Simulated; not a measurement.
# GaSe (R3m): phonon calculation by finite displacements in Python

How does GaSe (R3m) vibrate, and is it dynamically stable? Aim: a phonon calculation by finite displacements, for GaSe (R3m), run from a script.

Program: an electronic-structure code through its Python package. Level of theory: DFT LDA, plane waves, PAW. These are calculated values, not measurements.

### Step 1. The system

Symmetry: R3m, No. 160, trigonal system. The conventional cell has a = 3.774 Å, b = 3.774 Å, c = 26.114 Å, α = 90.00°, β = 90.00°, γ = 120.00°. Ga (site symmetry 3m) is surrounded by 1 Ga at 2.44 Å and 3 Se at 2.47 Å. Se (site symmetry 3m) has 3 Ga at 2.47 Å in its first shell of neighbours.

The script holds or builds the structure itself.

### Step 2. The script

The input, gase.py:

```python
'''Harmonic phonons of GaSe.'''

from pathlib import Path

import dft as az
import numpy as np

vectors = np.array([
    [1.88709027, 1.08951207, 8.70469863],
    [-1.88709027, 1.08951207, 8.70469863],
    [0.0, -2.17902415, 8.70469863],
])
crystal = (
    az.Lattice.of(vectors)
    .atom('Ga', [0.95318656, 0.95318656, 0.95318656])
    .atom('Ga', [0.04646048, 0.04646048, 0.04646048])
    .atom('Se', [0.24232763, 0.24232763, 0.24232763])
    .atom('Se', [0.42402533, 0.42402533, 0.42402533])
)

# the cell itself: zone-centre modes alone
model = (
    crystal.calculation()
    .functional('lda')
    .occupations('fixed')
    .kpoints(6, 6, 6)
    .phonons('fd', supercell=1, amplitude=0.03)
)
outcome = model.run(threads=1, runs_dir='out')
folder = Path(outcome.output_folder) / 'results'
ph = outcome.phonons

for mode, w in enumerate(ph.gamma_omega_inv_cm, start=1):
    print(f'Gamma mode {mode:2d}: {w:8.1f} 1/cm  {w / 33.35641:7.3f} THz')
print(f'{ph.n_members} displaced supercells, sum-rule residual {ph.asr_residual_pre_ev_ang2:.1e} eV/A^2')
optical = np.sort(ph.gamma_omega_inv_cm)
print('imaginary modes at Gamma:', int((optical < -10).sum()), '- highest mode', round(float(optical[-1]), 1), '1/cm')
```

### Step 3. The calls as engine input

The engine receives this input:

```yaml
crystal:
  lattice:
    - [1.88709027, 1.08951207, 8.70469863]
    - [-1.88709027, 1.08951207, 8.70469863]
    - [0.0, -2.17902415, 8.70469863]
  atoms:
    - { symbol: Ga, position: [0.95318656, 0.95318656, 0.95318656] }
    - { symbol: Ga, position: [0.04646048, 0.04646048, 0.04646048] }
    - { symbol: Se, position: [0.24232763, 0.24232763, 0.24232763] }
    - { symbol: Se, position: [0.42402533, 0.42402533, 0.42402533] }
kpoints:
  mp_grid:
    grid: [6, 6, 6]
hamiltonian:
  xc: lda
scf:
  occupations:
    method: fixed
phonons:
  method: fd
  supercell: [1, 1, 1]
  amplitude: 0.03
```

### Step 4. Launch

Command:

```console
$ python gase.py
```

Output:

```text
DeckWarning: basis.ecutwfc = 420 eV, auto-derived from the records' recommended cutoffs: set by Ga (normal level)
RunWarning: phonons: 27 modes above zero would be rigid motions if what is in doubt were free, and are counted in the zero-point energy, free energy, entropy and heat capacity. With what each adds to F at 1000 K, by the weight of its row in the mesh: 2.72 cm⁻¹ (-0.000 eV; rigid weight 1.000, of which rotation 0.000), [...]
Gamma mode  1:      0.0 1/cm    0.000 THz
Gamma mode  2:      0.0 1/cm    0.000 THz
Gamma mode  3:      0.0 1/cm    0.000 THz
Gamma mode  4:     56.4 1/cm    1.690 THz
Gamma mode  5:     56.4 1/cm    1.690 THz
Gamma mode  6:    120.8 1/cm    3.622 THz
Gamma mode  7:    199.0 1/cm    5.967 THz
Gamma mode  8:    199.0 1/cm    5.967 THz
Gamma mode  9:    204.0 1/cm    6.115 THz
Gamma mode 10:    204.0 1/cm    6.115 THz
Gamma mode 11:    233.2 1/cm    6.990 THz
Gamma mode 12:    296.1 1/cm    8.877 THz
8 displaced supercells, sum-rule residual 2.8e-04 eV/A^2
imaginary modes at Gamma: 0 - highest mode 296.1 1/cm
```

(Warnings from the package without file and line, shortened.)

It took 2.3 min on 1 thread of Intel Xeon Platinum 8375C at 2.90GHz (Ice Lake), shared host; peak memory 0.65 GiB.

### Step 5. What the engine kept of the run

From the engine's report, whether the script printed it or not:

| item | value |
| --- | --- |
| SCF cycles in all | 73 |
| k-points solved | 32 |
| plane waves | 2111 |
| bands | 35 |
| valence electrons | 58 |
| free energy (eV) | -18182.56659 |
| Fermi level (eV) | 5.587 |
| lowest empty less highest filled level on the mesh, by band count (eV) | 1.110 |

### Step 6. Phonon frequencies

Frequencies in cm⁻¹ (negative: imaginary):

| q | frequencies |
| --- | --- |
| 0.000 0.000 0.000 | 0 0 0 56 56 121 199 199 204 204 233 296 |

### Step 7. Results

```
                       quantity                                value
                    free energy  -18182.5666 eV (-4545.6416 eV/atom)
                gap on the mesh                              1.11 eV
                  largest force                           0.144 eV/Å
              highest frequency                             296 cm⁻¹
imaginary modes at these points                                 none
```

In words: The long-range field of a polar crystal is left out, so longitudinal optical modes near Γ lie too low. All modes computed here are real. Only Γ is listed, so instabilities elsewhere in the zone are not shown. The highest lies at 296 cm⁻¹ (8.9 THz). On the mesh the gap is 1.11 eV; the true edges may lie between its points. Semilocal functionals usually give gaps below the measured ones. Forces reach 0.14 eV/Å, so the atoms aren't at rest. The cell isn't relaxed first, so the values belong to this volume. No non-analytic term is added, so at the zone centre the longitudinal optical modes of a polar crystal aren't split off. The structure comes from a database of computed cells and needn't be a stable or known phase. The structure is taken as given and the supercell is small; imaginary modes can come from an unrelaxed or unstable start.
